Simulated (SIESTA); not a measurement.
The system is SnSb (Stistaite).

```
Sb Sn
1.0
     2.15341    1.24327    3.57375
    -2.15341    1.24327    3.57375
     0.00000   -2.48655    3.57375
Sb Sn
1 1
Direct
  0.50000 0.50000 0.50000
  0.00000 0.00000 0.00000
```

* Program: SIESTA 5.4.2
* Task: single point
* Functional: PBE
* Potentials or basis: PseudoDojo 0.4 standard (PBE files)
* Basis: DZP (energy shift 0.003 Ry; two zetas on semicore shells)
* Grid cutoff: 500 Ry
* Energy shift: 0.003 Ry
* k mesh: 8 × 8 × 8
* Occupations: fermi-dirac, width 0.05 eV
* Spin: no spin polarisation

On this cell: pressure 2.6 GPa; largest force under 0.003 eV/Å; band gap on the k mesh none (metal or under the smearing width).

The same run follows on a disturbed copy (atoms moved at random, drawn with an rms of 0.05 Å):

```
CELL_PARAMETERS angstrom
2.15341 1.24327 3.57375
-2.15341 1.24327 3.57375
0.00000 -2.48655 3.57375
ATOMIC_POSITIONS crystal
Sb 0.50380 0.50316 0.50482
Sn 0.00639 0.99279 0.00745
```

Q: What does the disturbed cell give?

A: The energy (extrapolated to zero smearing) moves by +0.8 meV/atom; pressure 2.7 GPa; largest force 0.084 eV/Å; band gap on the k mesh none (metal or under the smearing width).

Forces on the atoms (eV/Å):
```
Sb   0.063 -0.036 -0.040
Sn  -0.064  0.037  0.040
```

Stress tensor (GPa, compression positive):
```
 2.94  0.02 -0.02
 0.02  2.95  0.01
-0.02  0.01  2.24
```

Caveats: the basis of atomic orbitals isn't converged, which shifts pressures, moduli and gaps.

Of two timed runs behind this (PBE single point; inputs of 2 atoms), the shorter took 33 s of wall time and the longer 3.3 min, on one thread of Arm Neoverse V2 or Intel Xeon at 2.5 GHz (Skylake/Cascade Lake). Launch command: `siesta < SnSb.fdf > SnSb.out 2>&1`. The hosts were shared with other jobs.
